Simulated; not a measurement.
# LiCu$_{2}$P$_{2}$: do energies and stresses tell the same story?

Computed with DFT PBE, scalar-relativistic, plane waves, PAW.

Settings: cutoff 420 eV, Γ-centred mesh 14×14×14 on the computed 5-atom cell, Gaussian smearing of 0.10 eV; no spin polarisation.

Relaxed cell: I4/mmm, a = 3.899 Å, b = 3.899 Å, c = 9.529 Å, α = 90.00°, β = 90.00°, γ = 90.00°, 5 atoms in the primitive cell. Whether it is the stable form of this composition wasn't checked.

Energies at zero smearing and pressures from the stress tensor, at volumes with shape and atoms relaxed:
```json
{"V (Å³/atom)": "12.751", "E − E(first) (meV/atom)": "0.00", "P (GPa)": "15.27"}
{"V (Å³/atom)": "13.186", "E − E(first) (meV/atom)": "-34.68", "P (GPa)": "10.45"}
{"V (Å³/atom)": "13.620", "E − E(first) (meV/atom)": "-57.30", "P (GPa)": "6.36"}
{"V (Å³/atom)": "14.055", "E − E(first) (meV/atom)": "-69.70", "P (GPa)": "2.91"}
{"V (Å³/atom)": "14.490", "E − E(first) (meV/atom)": "-73.50", "P (GPa)": "0.00"}
{"V (Å³/atom)": "14.924", "E − E(first) (meV/atom)": "-70.03", "P (GPa)": "-2.48"}
{"V (Å³/atom)": "15.359", "E − E(first) (meV/atom)": "-60.37", "P (GPa)": "-4.58"}
{"V (Å³/atom)": "15.939", "E − E(first) (meV/atom)": "-39.48", "P (GPa)": "-6.88"}
```

Question: Check P = −dE/dV between neighbouring volumes, and get the bulk modulus from the pressures alone.

Answer: With 1 eV/Å³ = 160.2 GPa:
```json
{"middle V (Å³/atom)": "12.968", "−ΔE/ΔV (GPa)": "12.784", "mean P (GPa)": "12.858"}
{"middle V (Å³/atom)": "13.403", "−ΔE/ΔV (GPa)": "8.334", "mean P (GPa)": "8.405"}
{"middle V (Å³/atom)": "13.838", "−ΔE/ΔV (GPa)": "4.573", "mean P (GPa)": "4.639"}
{"middle V (Å³/atom)": "14.272", "−ΔE/ΔV (GPa)": "1.400", "mean P (GPa)": "1.455"}
{"middle V (Å³/atom)": "14.707", "−ΔE/ΔV (GPa)": "-1.281", "mean P (GPa)": "-1.241"}
{"middle V (Å³/atom)": "15.142", "−ΔE/ΔV (GPa)": "-3.557", "mean P (GPa)": "-3.527"}
{"middle V (Å³/atom)": "15.649", "−ΔE/ΔV (GPa)": "-5.775", "mean P (GPa)": "-5.730"}
```

The two differ by 0.07 GPa at most. The mean of two end pressures misses the average over a step by about ΔV² P″/12, up to 0.07 GPa here; with that taken off 0.02 GPa remains. Around V = 14.490 Å³/atom, the two neighbours give B = −V ΔP/ΔV = 14.490 × 5.39 / 0.869 = 89.9 GPa, against B0 = 89.4 GPa from the Birch–Murnaghan fit of the energies.

Wall time of the runs with 5 atoms in the input, where recorded: PBE fixed-volume relaxation (7 runs), 85 s to 2.2 min each; PBE single point, 2 min; PBE cell relaxation, 2.2 min. They ran on one thread (processor not recorded). This isn't a like-for-like benchmark. The program was a development build.
